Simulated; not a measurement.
Input and command of a plane-wave DFT calculation:

```yaml
crystal:
  lattice:
    - [2.7956771438, 0.0, 0.0]
    - [0.0, 3.9536845328, 0.0]
    - [0.0, 0.0, 8.3870314315]
  atoms:
    - { symbol: Ir, position: [0.0, 0.0, 0.0] }
    - { symbol: Pt, position: [0.5, 0.5, 0.1666666667] }
    - { symbol: Pt, position: [1.0, 0.0, 0.3333333333] }
    - { symbol: Pt, position: [0.5, 0.5, 0.5] }
    - { symbol: Pt, position: [1.0, 0.0, 0.6666666667] }
    - { symbol: Pt, position: [0.5, 0.5, 0.8333333333] }
basis:
  ecutwfc: 420
kpoints:
  mp_grid: { grid: [12, 10, 4] }
hamiltonian:
  xc: pbe
scf:
  occupations: { method: gaussian, width: 0.1 }
output:
  forces: true
  stress: true
  eigenvalues: true
  populations: true
relax:
  adjacent_minimum: "off"
  f_tol: 0.01
  max_steps: 45
  cell: { stress_tol: 0.05 }
```

```bash
dft run input.yaml --threads 2 --pin off --max-ram 5120MiB --backend cpu --events-out ev --progress --plain --runs-dir out
```

Processor: Arm Neoverse V1, 2 threads, on a host shared with other jobs.

**Question.** How long does it run, and how much memory does it take?

**Answer.** About 2 min on 2 threads of Arm Neoverse V1, on a shared host, peak memory 0.77 GiB. It solves 65 bands at 126 k points (the mesh reduced by the symmetry that the task leaves, which can be less than the crystal's) with about 1801 plane waves (on the last cell), in 40 SCF iterations over 6 ionic steps.
